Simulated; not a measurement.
**EuO: the effect of functional**

EuO:

```
CELL_PARAMETERS angstrom
0.00000 2.62239 2.62239
2.62239 0.00000 2.62239
2.62239 2.62239 0.00000
ATOMIC_POSITIONS crystal
Eu 0.00000 0.00000 0.00000
O 0.50000 0.50000 0.50000
```

The cell isn't the ideal one: volume scaled by 1.06.

Alike in all runs:

* Program: an electronic-structure code
* Task: single point
* Potentials or basis: all-electron LAPW, scalar-relativistic
* Basis error allowed: 0.001 eV/atom
* k mesh: 9 × 9 × 9
* Occupations: fermi-dirac, width 0.05 eV
* Spin: collinear spin, ferromagnetic start
* Starting moments: [7.0, 0.0] μB

**Question.** One run gave: pressure -12.3 GPa; moment 6.99 μB. Which functional did it use?
A. PBEsol
B. r2SCAN
C. LDA

**Answer.** A.

```tsv
functional	cutoff	pressure (GPa)	moment (μB)
LDA	279 eV (chosen from the basis error)	-15.7	6.96
PBEsol	280 eV (chosen from the basis error)	-12.3	6.99
r2SCAN	279 eV (chosen from the basis error)	-9.2	7.00
```

Caveats: an open f shell can end in a state above the lowest; a cell with one magnetic atom can't hold antiferromagnetic order, which such compounds often take.

Wall-clock times with 2 atoms in the input: LDA single point, 5.5 s; PBEsol single point, 5.6 s; r2SCAN single point, 11 s. They ran on 2 threads of AMD EPYC 9R45 (Zen 5). This isn't a like-for-like benchmark. The hosts were shared with other jobs. The program was a development build.
